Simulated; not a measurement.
## InTe: band structure with LDA

Crystal: InTe.

```
Te In
1.0
     0.00000    3.08000    3.08000
     3.08000    0.00000    3.08000
     3.08000    3.08000    0.00000
Te In
1 1
Direct
  0.50000 0.50000 0.50000
  0.00000 0.00000 0.00000
```

```yaml
Program: an electronic-structure code
Task: band structure
Functional: LDA
Potentials_or_basis: all-electron LAPW, relativistic spinors
Cutoff: 199 eV (chosen from the basis error)
Basis_error_allowed: 0.001 eV/atom
k_mesh: 6 × 6 × 6
Occupations: fermi-dirac, width 0.05 eV
Spin: spin-orbit coupling, no magnetisation
```

```yaml
Pressure: -1.3 GPa
Band_gap_along_the_path: none (metal or under the smearing width)
```

Levels at the corners of the path, in eV from the Fermi level:
```
point  band 42  band 43  band 44  band 45  band 46  band 47  band 48  band 49  band 50  band 51
    Γ    -2.04    -1.11    -1.11    -1.11    -1.11     4.93     4.93     5.68     5.68     5.68
    X    -3.91    -3.30    -3.30    -2.82    -2.82     3.01     3.01     6.63     6.63     7.35
    W    -4.34    -4.11    -4.11     0.50     0.50     2.72     2.72     5.43     5.43     5.63
    K    -4.61    -2.55    -2.55    -1.25    -1.25     4.19     4.19     4.92     4.92     5.99
    Γ    -2.04    -1.11    -1.11    -1.11    -1.11     4.93     4.93     5.68     5.68     5.68
    L    -1.47    -0.86    -0.86     1.24     1.24     2.02     2.02     2.26     2.26     2.28
    U    -4.61    -2.55    -2.55    -1.25    -1.25     4.19     4.19     4.92     4.92     5.99
    W    -4.34    -4.11    -4.11     0.50     0.50     2.72     2.72     5.43     5.43     5.63
```

Wall time 78 s on 1 thread of Arm Neoverse V2, with other jobs on the host, peak memory 0.45 GiB.

Caveat: the k mesh is thin for a metal, which can move the energy by tens of meV per atom.
